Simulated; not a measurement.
# Li2SnH6O6: ¹⁷O nuclear quadrupole resonance

Cell: a computed structure from the Materials Project (it need not be an observed phase).

Space group P2_1/c (No. 14); a = 5.2310, b = 5.6332, c = 10.0886 Å, β = 114.10°.

| site | Wyckoff | site symmetry | x | y | z |
| --- | --- | --- | --- | --- | --- |
| Li | 4e | 1 | 0.0636 | 0.7305 | 0.6581 |
| Sn | 2b | -1 | 0.5000 | 0.0000 | 0.0000 |
| H7 | 4e | 1 | 0.0033 | 0.8225 | 0.8794 |
| H11 | 4e | 1 | 0.3331 | 0.4207 | 0.0626 |
| H15 | 4e | 1 | 0.5584 | 0.7530 | 0.2309 |
| O19 | 4e | 1 | 0.1140 | 0.9064 | 0.8342 |
| O23 | 4e | 1 | 0.2561 | 0.2584 | 0.0488 |
| O27 | 4e | 1 | 0.4139 | 0.7544 | 0.1308 |

One atom of each set is listed.

Method: Kohn–Sham DFT, PBEsol, plane waves and PAW, scalar-relativistic, 420 eV cutoff, Γ-centred 4×4×3 k-points, Fermi–Dirac smearing 0.02 eV.

¹⁷O: I = 5/2, Q = -25.58 mb (year-2017 value). Static lattice, zero field.

Problem. Predict the zero-field ¹⁷O lines of each site.

Solution. For I = 5/2 and η = 0 the lines are 3|C_Q|/20 and twice that; η pulls their ratio below 2. At large η the states mix, and weaker lines appear at sums of the main ones; lines under 5 % of the strongest are left out.

```json
{"site": "O19", "atoms": "4", "V_zz (10²¹ V/m²)": "9.63", "C_Q (MHz)": "-5.96", "η": "0.89", "line frequencies (MHz)": "1.47, 1.60, 3.07"}
{"site": "O23", "atoms": "4", "V_zz (10²¹ V/m²)": "9.79", "C_Q (MHz)": "-6.06", "η": "0.76", "line frequencies (MHz)": "1.36, 1.67, 3.03"}
{"site": "O27", "atoms": "4", "V_zz (10²¹ V/m²)": "10.28", "C_Q (MHz)": "-6.36", "η": "0.91", "line frequencies (MHz)": "1.59, 1.71, 3.29"}
```

The largest force is 0.4 eV/Å, so the atoms aren't at the calculated equilibrium and relaxing them would move these values. Without spin–orbit coupling (the program notes it for Sn) the gradients can shift by some per cent, and by up to a factor of two, as the program warns.

The run took 67 s of wall time (67 s of CPU time) and 0.76 GiB at its peak, on 1 thread of Arm Neoverse V1 (aarch64; 8 cores open to the job, memory cap 2.5 GiB, no GPU), a shared host with a load of 0.6 a core.
